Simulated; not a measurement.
Polymorphs of Pd

Theory: DFT r2SCAN, scalar-relativistic, plane waves, PAW. Settings: cutoff 500 eV, Γ-centred meshes no coarser than 0.19 Å⁻¹ for metals and 0.3 Å⁻¹ for insulators (2π included), Gaussian smearing.

These are static lattice energies at zero pressure. Only the structures computed here compete, so a lower one can exist. The k mesh leaves about 4 meV/atom of noise in metals. The magnetic state reached may not be the lowest. Magnetic atoms first started from parallel or listed moments, and other orders weren't tried. A dash marks a run without spin. The functional can misorder magnetic and non-magnetic phases.

```csv
#,started from,space group,atoms,V (Å³/atom),ΔE (meV/atom),gap on mesh (eV),net m per atom / largest site m (μB)
1,database cell,Fm-3m (No. 225),1,15.0,0,0.00,0.40 / 0.42
2,database cell,P6_3/mmc (No. 194),4,15.0,15,0.00,0.40 / 0.42
3,database cell,P6_3/mmc (No. 194),4,15.0,30,0.00,-
4,samarium (9R) type,R-3m (No. 166),3,15.0,36,0.00,-
5,database cell,P6_3/mmc (No. 194),2,15.0,49,0.00,-
6,database cell,Im-3m (No. 229),1,15.0,54,0.00,-
7,omega type,P6/mmm (No. 191),3,15.3,123,0.00,-
8,beta-tungsten (A15) type,Pm-3n (No. 223),8,15.3,137,0.00,-
9,"black phosphorus type, changed",Fmmm (No. 69),2,15.6,159,0.00,-
10,simple hexagonal type,P6/mmm (No. 191),1,16.1,246,0.00,-
11,beta-tin type,I4_1/amd (No. 141),2,16.4,346,0.00,-
12,simple cubic type,Pm-3m (No. 221),1,17.3,497,0.00,-
13,diamond type,Fd-3m (No. 227),2,23.6,1230,0.00,-
```

The lowest structure: Space group Fm-3m (No. 225), cubic, a = 3.912 Å. Pd has 12 Pd at 2.77 Å.

```cif
data_structure
_symmetry_space_group_name_H-M 'Fm-3m'
_symmetry_Int_Tables_number 225
_cell_length_a 3.9118
_cell_length_b 3.9118
_cell_length_c 3.9118
_cell_angle_alpha 90.000
_cell_angle_beta 90.000
_cell_angle_gamma 90.000
_cell_volume 59.86
loop_
_atom_site_label
_atom_site_type_symbol
_atom_site_symmetry_multiplicity
_atom_site_Wyckoff_symbol
_atom_site_fract_x
_atom_site_fract_y
_atom_site_fract_z
_atom_site_occupancy
Pd1 Pd 4 a 0.00000 0.00000 0.00000 1
```

The second: Space group P6_3/mmc (No. 194), hexagonal, a = 2.759 Å, c = 9.100 Å. Pd on Wyckoff site a (2 atoms of the primitive cell) has 12 Pd at 2.76–2.78 Å; around Pd on Wyckoff site c (2 atoms of the primitive cell) lie 12 Pd at 2.76–2.78 Å.

Run times: 22 of the runs behind this (r2SCAN cell relaxation) took 2 s to 6.4 min of wall time each (median 69 s), on 1 to 8 threads of Intel Xeon 6975P-C (Granite Rapids) or Intel Xeon at 2.7 GHz (where recorded). Some hosts were shared with other jobs. The program was a development build.
